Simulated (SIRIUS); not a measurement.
# AlAs under changes of volume

One of the cells (23.128 Å³/atom); the others are scaled copies at fixed shape and fractional positions:

```
CELL_PARAMETERS angstrom
0.00000 2.84914 2.84914
2.84914 0.00000 2.84914
2.84914 2.84914 0.00000
ATOMIC_POSITIONS crystal
As 0.75000 0.75000 0.75000
Al 0.00000 0.00000 0.00000
```

| Quantity | Value |
| --- | --- |
| Program | SIRIUS 7.12.0 |
| Functional | PBEsol |
| Potentials or basis | all-electron FP-LAPW |
| Cutoff | 184 eV |
| Basis | apw+lo standard |
| k mesh | 8 × 8 × 8 |
| Occupations | fermi-dirac, width 0.05 eV |
| Spin | no spin polarisation |

```tsv
volume (Å³/atom)	energy over the lowest point (meV/atom)	gap on the mesh (eV)
21.314	24.70	1.22
21.768	11.15	1.26
22.221	2.99	1.30
23.128	0.00	1.36
23.582	?	?
24.035	12.20	1.43
```

Problem. What does the run at 23.582 Å³/atom give?

Solution. Energy over the lowest point 4.46 meV/atom; gap on the mesh 1.40 eV.

Worked out: A Birch-Murnaghan fit of order 3 (a polynomial in V^(-2/3)) to the other rows has its minimum at 22.83 Å³/atom with B0 = V·E''(V) = 72 GPa and B' = 4.5. It gives 4.42 meV/atom at 23.582 Å³/atom, against the run's 4.46. A straight line through the other rows of the gap, of slope 1.72 eV per unit of ln V, gives 1.40 eV, against the run's 1.40.

Energies are extrapolated to zero smearing.

A mesh can miss the band edges. Spin-orbit coupling on As is left out.

Timing: 6 timed runs behind this (PBEsol equation of state; inputs of 2 atoms) needed 37 to 39 s of wall time each (median 38 s), on one thread of Arm Neoverse V2. The hosts were shared with other jobs.
